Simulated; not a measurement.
Input and command of a calculation (plane waves; scalar-relativistic PAW potentials unless the input names others):

```yaml
crystal:
  lattice:
    - [0.16276144, 2.1753676811, 2.1753676811]
    - [2.1753676811, 0.16276144, 2.1753676811]
    - [2.1753676811, 2.1753676811, 0.16276144]
  atoms:
    - { symbol: Al, position: [0.5212833065, 0.5212833065, 0.5212833065] }
    - { symbol: "N", position: [-0.0212833065, -0.0212833065, -0.0212833065] }
basis:
  ecutwfc: 420
kpoints:
  mp_grid: { grid: [10, 10, 10] }
hamiltonian:
  xc: pbe
scf:
  occupations: { method: fermi_dirac, width: 0.3 }
  n_extra_bands: 0
  max_iter: 80
output:
  forces: true
  eigenvalues: true
  stress: true
```

```bash
dft run input.yaml --threads 1 --pin off --max-ram 1331MiB --backend cpu --events-out ev --progress --plain --runs-dir out
```

Question: What is wrong with this input?

Answer: The program refuses it, because of too few bands (scf.n_extra_bands: not typed → 0). Also changed, but not at fault: scf.occupations: {"method": "gaussian", "width": 0.02} → {"method": "fermi_dirac", "width": 0.3}. With the sound run's settings it is accepted.

Abridged log:
```
Error: inconsistent input (scf.n_extra_bands, scf.occupations.method): n_bands = 4 leaves no empty band above the 4 bands per channel that the deck's 8 electrons occupy, and the occupations search for the Fermi level (a smearing at a finite width, or tetrahedra): a level found among occupied bands alone can fill a metal as an insulator; raise scf.n_extra_bands until at least 5 bands are solved (omitted, it auto-derives to 8) (see scf.n_extra_bands in the input reference)
```